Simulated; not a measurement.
# Lu on a Zr site in ZrSiO4, calculated

All numbers are calculated (PBEsol, collinear spin where a state has unpaired electrons to hold, no spin-orbit coupling; PAW set soft_2, 420 eV, k-mesh 2×2×2), not measured.

The relaxed host crystal (Kohn–Sham gap 4.70 eV over the whole zone):

```xyz
12
Lattice="-3.3081 3.3081 2.9885 3.3081 -3.3081 2.9885 3.3081 3.3081 -2.9885" Properties=species:S:1:pos:R:3 pbc="T T T"
Zr    0.0000    0.0000    0.0000
Zr    0.0000    3.3081    1.4942
Si    0.0000    0.0000    2.9885
Si    3.3081    0.0000    1.4942
O     3.3081    2.0883   -1.0820
O     4.5279    0.0000    0.4123
O     2.0883    0.0000    0.4123
O     0.0000    1.2198    1.9065
O     2.0883    3.3081    1.0820
O     3.3081    1.2198    2.5762
O     3.3081   -1.2198    2.5762
O     1.2198    0.0000    4.0704
```

Supercell of 36 atoms, rows of the matrix [[0,-1,-1],[1,0,1],[-2,-1,0]] times the cell vectors; Lu on a Zr site at (0.000, 0.000, 0.000) in fractions of the cell above. Atoms are relaxed at the host's cell; charged cells sit in a uniform background. The cell loses 1 of its 6 Zr, so this is a heavily doped crystal.

The defect was relaxed in the charges 0, -1. Distances from the Lu atom (Å), by shell of the perfect crystal:

| shell | perfect crystal | state A | state B |
| --- | --- | --- | --- |
| 4 O | 2.13 | 2.15 | 2.15 |
| 4 O | 2.26 | 2.35 | 2.35 |
| 2 Si | 2.99 | 3.01 | 3.00 |

| state | moment of the cell (μB) | moment on Lu (μB) | 4f electrons on Lu | gap of the cell on the mesh (eV) | carriers |
| --- | --- | --- | --- | --- | --- |
| A | 0.94 | 0.04 | 13.9 | 0.00 | in a band of the host or near its edge |
| B | 0.00 | 0.00 | – | 4.55 | none in the bands |

On this mesh the host's own supercell has a gap of 4.73 eV.

**Question.** Which state has which charge?

**Answer.** A has charge 0; B has charge -1.

At charge 0 a carrier lies in a band of the host or at its edge (levels aligned by the semicore states), so it isn't shown to be bound to the defect (semilocal functionals spread carriers too far and can miss a bound one), and no level is taken from that state.

**Question.** Which charge does the defect take as the Fermi level crosses the gap?

**Answer.** No transition between neighbouring charges can be given. Lowest charge for a Fermi level at mid gap: -1, at the conduction band bottom: -1 (among the charges 0, -1). With the Fermi level at the valence band top the state -1 costs 2.85 eV, and 0.50 eV with the Fermi level at mid gap, which lies 2.35 eV above the valence band top; atoms are taken from and to the elements' standard states.

No formation energy is given for the neutral state, since the neutral cell holds a carrier in a band.

Relaxed cell at charge -1:

```
ZrSiO4 Lu_Zr charge -1
1.0
    -6.6162    0.0000    0.0000
     0.0000    6.6162    0.0000
     3.3081   -3.3081   -8.9654
Lu Zr Si O
1 5 6 24
Direct
  0.0000 0.0000 0.0000
  0.3331 0.3331 0.6662
  0.6669 0.6669 0.3338
  0.2500 0.7500 0.5000
  0.5825 0.0825 0.1649
  0.9175 0.4175 0.8351
  0.8329 0.8329 0.6658
  0.1671 0.1671 0.3342
  0.5000 0.5000 0.0000
  0.7500 0.2500 0.5000
  0.0830 0.5830 0.1661
  0.4170 0.9170 0.8339
  0.8892 0.6983 0.7783
  0.2277 0.0429 0.4554
  0.5606 0.3775 0.1212
  0.6232 0.3094 0.6188
  0.9601 0.6440 0.2880
  0.2968 0.9772 0.9544
  0.9956 0.3094 0.6188
  0.3279 0.6440 0.2880
  0.6576 0.9772 0.9544
  0.2277 0.4125 0.4554
  0.5606 0.7437 0.1212
  0.8892 0.0800 0.7783
  0.9571 0.7723 0.5446
  0.3017 0.1108 0.2217
  0.6225 0.4394 0.8788
  0.6906 0.3768 0.3812
  0.0228 0.7032 0.0456
  0.3560 0.0399 0.7120
  0.6906 0.0044 0.3812
  0.0228 0.3424 0.0456
  0.3560 0.6721 0.7120
  0.9200 0.1108 0.2217
  0.2563 0.4394 0.8788
  0.5875 0.7723 0.5446
```

Caveats: semilocal functionals make gaps too small, which shifts levels too; small supercell, so energies and levels can be off by tenths of an eV; the atoms kept the symmetry of the start, so a distorted state could lie lower.

Lutetium behaves as a trivalent acceptor on the tetravalent zirconium site. In the neutral cell the 4f shell is essentially full and Lu carries only 0.04 of the 0.94 μB, so the missing electron is not taken from Lu to make it tetravalent. It leaves a hole that is probably of O 2p character, as expected for the valence band of a silicate. The added electron fills this hole, giving the zero moment and open gap of the -1 state.

The Lu–O distances grow because Lu³⁺ is larger than Zr⁴⁺. The expansion falls mainly on the longer set, from 2.26 to 2.35 Å, which suggests that these weaker bonds are the more compliant. They hardly differ between the charges, so ion size rather than the hole sets the relaxation. The 0.50 eV at mid gap is not a solution energy for Lu in zircon, which would require chemical potentials set by coexisting oxides or silicates and any charge-compensating partner, such as phosphorus on silicon.

Cost: 6 of the runs behind this needed 4.3 to 72 s of wall time each (median 17 s), on 8 threads of Arm Neoverse V1. Of these: PBEsol single point (36 atoms), 4.3 s; PBEsol cell relaxation (12 atoms), 16 s; PBEsol relaxation (2 runs, 36 atoms), 18 to 53 s each; PBEsol phonon run, 72 s. Launch command: `dft run input.yaml --threads 8 --pin off --max-ram 16384MiB --backend cpu --events-out ev --progress --plain --runs-dir out`. The times give a sense of scale, and aren't a controlled comparison. The machines were shared with other jobs. The program was a development build.
